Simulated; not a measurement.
The system is MnSe.

```
Se Mn
1.0
     0.00000    2.73429    2.73429
     2.73429    0.00000    2.73429
     2.73429    2.73429    0.00000
Se Mn
1 1
Cartesian
  2.7343 2.7343 2.7343
  0.0000 0.0000 0.0000
```

The cell is a database's computed one.

Base run:

```yaml
Program: an electronic-structure code
Functional: PBEsol
Potentials_or_basis: built-in PAW
Cutoff: "420 eV (not typed: the program's choice for these potentials)"
k_mesh: 8 × 8 × 8
Occupations: fermi-dirac, width 0.05 eV
Spin: collinear spin, ferromagnetic start
Starting_moments: "[0.0, 4.0] μB"
Hubbard_terms: Mn d U = 1 eV
```

Its results: band gap on the k mesh none (metal or under the smearing width); pressure -3.3 GPa; net moment 4.90 μB per cell; site moments Se +0.12; Mn +4.42 μB.

The run is repeated on the same cell with these changes: hubbard terms from Mn d U = 1 eV to Mn d U = 8 eV. What comes out?

Band gap on the k mesh 0.23 eV, indirect (least direct gap 1.86 eV); pressure 3.3 GPa; net moment 5.00 μB per cell; site moments Se +0.01; Mn +4.66 μB.

Caveats: the magnetic or orbital state may not be the lowest; a cell with one magnetic atom can't hold antiferromagnetic order, which such compounds often take; the PAW data sets come from PBE, with cores solved anew for the run's functional, which leaves a small shift of forces and pressure.

Of two timed runs behind this (PBEsol+U band structure; inputs of 2 atoms), the shorter took 6.8 s of wall time and the longer 7 s, on 2 threads of Arm Neoverse V1. Launch command: `dft run input.yaml --threads 2 --pin off --max-ram 5632MiB --backend cpu --events-out ev --progress --plain --runs-dir out`. The hosts were shared with other jobs. The program was a development build.
